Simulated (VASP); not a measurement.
# CrCu2O2 in VASP: further runs

Aim: see how the results for CrCu2O2 move with the level of theory and the settings. Levels: PBE, LDA+U. Tasks: work function, band structure.

Everything below comes from runs of VASP 6.6.1. Logs are shortened: lines on timing, memory, paths and dates and some standing lists are left out, and cuts for length are marked.

## (1) The cell of the first run

The cell holds a slab with vacuum, 5 atoms: a = 2.973 Å, b = 2.973 Å, c = 20.700 Å, α = 90.00°, β = 90.00°, γ = 120.00°.

## (2) Work function, PBE, collinear spin, ferromagnetic start (the (0 0 1) slab of CrCuO2, cut from the database cell, not relaxed)

The input, INCAR:

```
SYSTEM = CrCu2O2
  PREC = Accurate
  ENCUT = 520
  EDIFF = 1E-7
  ISMEAR = 0
  SIGMA = 0.05
  LREAL = .FALSE.
  LASPH = .TRUE.
  NELM = 100
  ALGO = Fast
  ISIF = 2
  LWAVE = .FALSE.
  LCHARG = .TRUE.
  ISPIN = 2
  MAGMOM = 0.6 0.6 0 0 3
  LORBIT = 11
  LMAXMIX = 4
  LDIPOL = .TRUE.
  IDIPOL = 3
  DIPOL = 0.5 0.5 0.500
  GGA = PE
  LELF = .TRUE.
  LVHAR = .TRUE.
  LVACPOTAV = .TRUE.
```

The input, KPOINTS:

```
regular mesh
0
G
  10 10 1
  0 0 0
```

The input, POSCAR:

```
CrCu2O2
1.0
    2.9734000279      0.0000000000      0.0000000000
   -1.4867000139      2.5750399597      0.0000000000
    0.0000000000      0.0000000000     20.7000000000
Cu O Cr
2 2 1
Direct
    0.6666666667      0.3333333333      0.3623188406
    0.3333333333      0.6666666667      0.6376811594
    0.6666666666      0.3333333333      0.4514701449
    0.3333333333      0.6666666667      0.5485298551
    0.0000000000      0.0000000000      0.5000000000
```

Potentials or basis: VASP PAW PBE potentials, release 64 (Cu, O, Cr_pv).

Run with:

```sh
$ cat potpaw_PBE.64/Cu/POTCAR potpaw_PBE.64/O/POTCAR potpaw_PBE.64/Cr_pv/POTCAR > POTCAR
$ mpirun -np 1 vasp_std > vasp.out
```

OUTCAR:

```text
SYSTEM = CrCu2O2
   PREC = Accurate
   ENCUT = 520
   EDIFF = 1E-7
   ISMEAR = 0
   LREAL = .FALSE.
   LASPH = .TRUE.
   NELM = 100
   ISIF = 2
   ISPIN = 2
   LORBIT = 11
   GGA = PE

 ion  position               nearest neighbor table
   1  0.667  0.333  0.362-   3 1.85
   2  0.333  0.667  0.638-   4 1.85
   3  0.667  0.333  0.451-   1 1.85   5 1.99   5 1.99   5 1.99
   4  0.333  0.667  0.549-   2 1.85   5 1.99   5 1.99   5 1.99
   5  0.000  0.000  0.500-   4 1.99   3 1.99   4 1.99   3 1.99   3 1.99   4 1.99

  LATTYP: Found a hexagonal cell.
 ALAT       =     2.9734000279
 C/A-ratio  =     6.9617272502

  Lattice vectors:

 A1 = (   2.9734000279,   0.0000000000,   0.0000000000)
 A2 = (  -1.4867000139,   2.5750399597,   0.0000000000)
 A3 = (   0.0000000000,   0.0000000000,  20.7000000000)

Analysis of symmetry for initial positions (statically):
=====================================================================
 Subroutine PRICEL returns:
 Original cell was already a primitive cell.

 Routine SETGRP: Setting up the symmetry group for a
 hexagonal supercell.

 Subroutine GETGRP returns: Found 12 space group operations
 (whereof 12 operations were pure point group operations)
 out of a pool of 24 trial point group operations.

The static configuration has the point symmetry D_3d.

Analysis of symmetry for dynamics (positions and initial velocities):
=====================================================================
 Subroutine PRICEL returns:
 Original cell was already a primitive cell.

 Routine SETGRP: Setting up the symmetry group for a
 hexagonal supercell.

 Subroutine GETGRP returns: Found 12 space group operations
 (whereof 12 operations were pure point group operations)
 out of a pool of 24 trial point group operations.

The dynamic configuration has the point symmetry D_3d.

Analysis of structural, dynamic, and magnetic symmetry:
=====================================================================
 Subroutine PRICEL returns:
 Original cell was already a primitive cell.

 Routine SETGRP: Setting up the symmetry group for a
 hexagonal supercell.

 Subroutine GETGRP returns: Found 12 space group operations
 (whereof 12 operations were pure point group operations)
 out of a pool of 24 trial point group operations.

The overall configuration has the point symmetry D_3d.

 Subroutine INISYM returns: Found 12 space group operations
 (whereof 12 operations are pure point group operations),
 and found     1 'primitive' translations

----------------------------------------------------------------------------------------

                                     Primitive cell

  volume of cell :     158.4921

[... 128 lines left out ...]

 Free energy of the ion-electron system (eV)
  ---------------------------------------------------
  ext. energy  EPLUGINS =         0.00000000
  ---------------------------------------------------
  free energy    TOTEN  =       -30.23725968 eV

  energy without entropy =      -30.23518695  energy(sigma->0) =      -30.23622332

 E-fermi :  -0.7630     XC(G=0):  -5.1494

 val. band max:       -0.7874164532   @ k =   0.3000   0.0000   0.0000
 cond. band min:      -0.7502417288   @ k =   0.0000   0.0000   0.0000
 fundamental gap:      0.0371747244
 Fermi energy:        -0.7630292163

 spin component 1

 k-point     1 :       0.0000    0.0000    0.0000
  band No.  band energies     occupation
      1     -45.5614      1.00000
      2     -45.4531      1.00000
      3     -45.4531      1.00000
      4     -21.2639      1.00000
      5     -19.9086      1.00000
      6      -8.7818      1.00000
[... 437 lines left out ...]
     28       2.7599      0.00000
     29       4.7064      0.00000
 Fermi energy:        -0.7630292163

 spin component 2

 k-point     1 :       0.0000    0.0000    0.0000
  band No.  band energies     occupation
      1     -42.7637      1.00000
      2     -42.6823      1.00000
      3     -42.6823      1.00000
      4     -21.2357      1.00000
      5     -19.9297      1.00000
      6      -8.4864      1.00000
[... 437 lines left out ...]
     28       3.0243      0.00000
     29       4.6291      0.00000

------------------------ aborting loop because EDIFF is reached ----------------------------------------

  FORCE on cell =-STRESS in cart. coord.  units (eV):
  Direction    XX          YY          ZZ          XY          YZ          ZX
  --------------------------------------------------------------------------------------
  -------------------------------------------------------------------------------------
  Total       -2.6350509     -2.6350509      4.2181620     -0.0000000      0.0000000      0.0000000
  in kB      -26.6374056    -26.6374056     42.6408818     -0.0000000      0.0000000      0.0000000
  external PRESSURE =      -3.5446432 kB  Pullay stress =       0.0000000 kB

 VOLUME and BASIS-vectors are now :
 -----------------------------------------------------------------------------
  energy-cutoff  :      520.00
  volume of cell :      158.49
      direct lattice vectors                 reciprocal lattice vectors
     2.973400028  0.000000000  0.000000000     0.336315326  0.194171744  0.000000000
    -1.486700014  2.575039960  0.000000000     0.000000000  0.388343488  0.000000000
     0.000000000  0.000000000 20.700000000     0.000000000  0.000000000  0.048309179

 POSITION                                       TOTAL-FORCE (eV/Angst)
 -----------------------------------------------------------------------------------
      1.48670      0.85835      7.50000        -0.000000     -0.000000     -1.100737
     -0.00000      1.71669     13.20000         0.000000      0.000000      1.100737
      1.48670      0.85835      9.34543         0.000000     -0.000000      0.988048
     -0.00000      1.71669     11.35457        -0.000000      0.000000     -0.988048
      0.00000      0.00000     10.35000         0.000000      0.000000      0.000000
 -----------------------------------------------------------------------------------
    total drift:                                0.000000      0.000000     -0.000000

  FREE ENERGIE OF THE ION-ELECTRON SYSTEM (eV)
  ---------------------------------------------------
  free  energy   TOTEN  =       -30.2372596828 eV

  energy  without entropy=      -30.2351869545  energy(sigma->0) =      -30.23622332

 vacuum level on the upper side and lower side of the slab         4.087         4.087

 total charge

# of ion       s       p       d       tot
------------------------------------------
    1        0.376   0.206   9.244   9.826
    2        0.376   0.206   9.244   9.826
    3        1.560   3.486   0.000   5.046
    4        1.560   3.486   0.000   5.046
    5        0.296   6.346   4.093  10.735
--------------------------------------------------
tot          4.169  13.730  22.580  40.479

 magnetization (x)

# of ion       s       p       d       tot
------------------------------------------
    1        0.003  -0.007  -0.057  -0.061
    2        0.003  -0.007  -0.057  -0.061
    3       -0.002  -0.036   0.000  -0.038
    4       -0.002  -0.036   0.000  -0.038
    5        0.028   0.024   2.635   2.687
--------------------------------------------------
tot          0.029  -0.061   2.521   2.489
```

Run time: 4.3 min. Hardware: 1 thread of Intel Xeon Platinum 8559C (Emerald Rapids), shared host; peak memory 0.4 GiB.

What came out:

```
Free energy                                           : -30.2373 eV
Largest force                                         : 1.101 eV/Å
Band gap on the k mesh                                : none (metal or under the smearing width)
Net moment                                            : 2.52 μB per cell
Site moments                                          : Cu -0.06; O -0.04; Cr +2.69 μB
Valence electrons inside the program's atomic spheres : Cu 9.83; O 5.05; Cr 10.73
Work function of the upper face                       : 4.85 eV
Work function of the lower face                       : 4.85 eV
```

Forces in eV/Å, atoms in the order of the input:
```
Cu   0.000  0.000 -1.101
Cu   0.000  0.000  1.101
O    0.000  0.000  0.988
O    0.000  0.000 -0.988
Cr   0.000  0.000  0.000
```

Caveat: semilocal functionals often make such compounds metallic where correlation or magnetic order opens a gap, which also shifts bond lengths; only a ferromagnetic start was run, and an antiferromagnetic order may lie lower in energy.

## (3) Band structure, LDA+U, collinear spin, antiferromagnetic start (the (0 0 1) slab of CrCuO2, cut from the database cell, not relaxed)

POSCAR is that of step 2.

The input, INCAR.step1:

```
PREC = Accurate ; ENCUT = 520
EDIFF = 1E-6 ; ISMEAR = 0
SIGMA = 0.1 ; LREAL = False
LASPH = True ; NELM = 100
ALGO = Normal ; ISIF = 2
LWAVE = False ; LCHARG = True
ISPIN = 2 ; MAGMOM = 0.6 -0.6 0 0 3
LORBIT = 11 ; LMAXMIX = 4
LDAU = True ; LDAUTYPE = 2
LDAUL = 2 -1 2 ; LDAUU = 3 0 8
LDAUJ = 0 0 0 ; LDAUPRINT = 1
LDIPOL = True ; IDIPOL = 3
DIPOL = 0.5 0.5 0.500
```

The input, KPOINTS.step1:

```
Automatic mesh
0
Gamma
  10 10 1
```

The input, INCAR.step2:

```
PREC = Accurate ; ENCUT = 520
EDIFF = 1E-6 ; ISMEAR = 0
SIGMA = 0.05 ; LREAL = False
LASPH = True ; NELM = 100
ALGO = Normal ; ISIF = 2
LWAVE = False ; LCHARG = False
ISPIN = 2 ; MAGMOM = 0.6 -0.6 0 0 3
LORBIT = 11 ; LMAXMIX = 4
LDAU = True ; LDAUTYPE = 2
LDAUL = 2 -1 2 ; LDAUU = 3 0 8
LDAUJ = 0 0 0 ; LDAUPRINT = 1
LDIPOL = True ; IDIPOL = 3
DIPOL = 0.5 0.5 0.500 ; ICHARG = 11
```

The input, KPOINTS.step2:

```
path GMKGALHA,LM,KH
15
line-mode
reciprocal
 0.0000000000  0.0000000000  0.0000000000  G
 0.5000000000  0.0000000000  0.0000000000  M

 0.5000000000  0.0000000000  0.0000000000  M
 0.3333333333  0.3333333333  0.0000000000  K

 0.3333333333  0.3333333333  0.0000000000  K
 0.0000000000  0.0000000000  0.0000000000  G

 0.0000000000  0.0000000000  0.0000000000  G
 0.0000000000  0.0000000000  0.5000000000  A

 0.0000000000  0.0000000000  0.5000000000  A
 0.5000000000  0.0000000000  0.5000000000  L

 0.5000000000  0.0000000000  0.5000000000  L
 0.3333333333  0.3333333333  0.5000000000  H

 0.3333333333  0.3333333333  0.5000000000  H
 0.0000000000  0.0000000000  0.5000000000  A

 0.5000000000  0.0000000000  0.5000000000  L
 0.5000000000  0.0000000000  0.0000000000  M

 0.3333333333  0.3333333333  0.0000000000  K
 0.3333333333  0.3333333333  0.5000000000  H
```

Potentials or basis: VASP PAW LDA potentials, release 64 (Cu, O, Cr_pv).

Run with:

```sh
$ cat potpaw_LDA.64/Cu/POTCAR potpaw_LDA.64/O/POTCAR potpaw_LDA.64/Cr_pv/POTCAR > POTCAR
$ cp INCAR.step1 INCAR
$ cp KPOINTS.step1 KPOINTS
$ mpirun -np 1 vasp_std > vasp.out
$ cp INCAR.step2 INCAR
$ cp KPOINTS.step2 KPOINTS
$ mpirun -np 1 vasp_std > vasp.out
```

It took 12 min on 1 thread of Intel Xeon Platinum 8559C (Emerald Rapids), shared host; peak memory 0.94 GiB.

Results (log left out):

| Property | Result |
| --- | --- |
| Band gap along the path | none (metal or under the smearing width) |
| Net moment | 2.81 μB per cell |

Caveat: the log is that of the step along the path at fixed density, whose energy, stress, charges and moments have no meaning.
